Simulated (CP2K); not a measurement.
The system is MgZnO2.

```
Zn Mg O
1.0
     3.30570    0.00000    0.00000
    -1.65285    2.86282    0.00000
     0.00000    0.00000    5.20910
Zn Mg O
1 1 2
Direct
  0.66667 0.33333 0.00318
  0.33333 0.66667 0.49674
  0.66667 0.33333 0.38934
  0.33333 0.66667 0.88273
```

The cell comes from a database or a generator and needn't be the stable form of this composition.

Program: CP2K 2026.2. Alike in all runs: task band structure; no spin polarisation; cell as given; k mesh 9 × 9 × 5.

**Question.** Order these runs on this cell by their pressure, lowest first.
A. level LDA; potentials or basis GTH_POTENTIALS Zn GTH-PADE-q12, Mg GTH-PADE-q10, O GTH-PADE-q6; TZVP-MOLOPT-PBE-GTH basis; smearing fermi-dirac 0.05 eV; EPS_DEFAULT 1.0E-10; points a segment of the path (NPOINTS) 6
B. level r2SCAN; potentials or basis POTENTIAL_UZH Zn GTH-SCAN-q12, Mg GTH-SCAN-q10, O GTH-SCAN-q6; TZVP-MOLOPT-SCAN-GTH basis; smearing fermi-dirac 0.05 eV; EPS_DEFAULT 1.0E-9; points a segment of the path (NPOINTS) 8
C. level PBEsol; potentials or basis POTENTIAL_UZH Zn GTH-PBE-q12, Mg GTH-PBE-q10, O GTH-PBE-q6; TZVP-MOLOPT-PBE-GTH basis; smearing fermi-dirac 0.01 eV; EPS_DEFAULT 1.0E-9; points a segment of the path (NPOINTS) 6

**Answer.** A (-7.4 GPa), B (-4.1 GPa), C (-2.6 GPa).

Caveats: the basis of atomic orbitals isn't converged, which shifts pressures, moduli and gaps; the potentials were made for another functional, which shifts forces and pressure (some runs).

Wall-clock times with 4 atoms in the input: PBEsol band structure, 2.7 min; LDA band structure, 3.2 min; r2SCAN band structure, 5.4 min. They ran on 3 MPI ranks of AMD EPYC 7571. Launch command: `OMP_NUM_THREADS=1 mpirun -n 3 cp2k.psmp -i mgzno2_bands.inp -o mgzno2_bands.out`. The times give a sense of scale, and aren't a controlled comparison. The hosts were shared with other jobs.
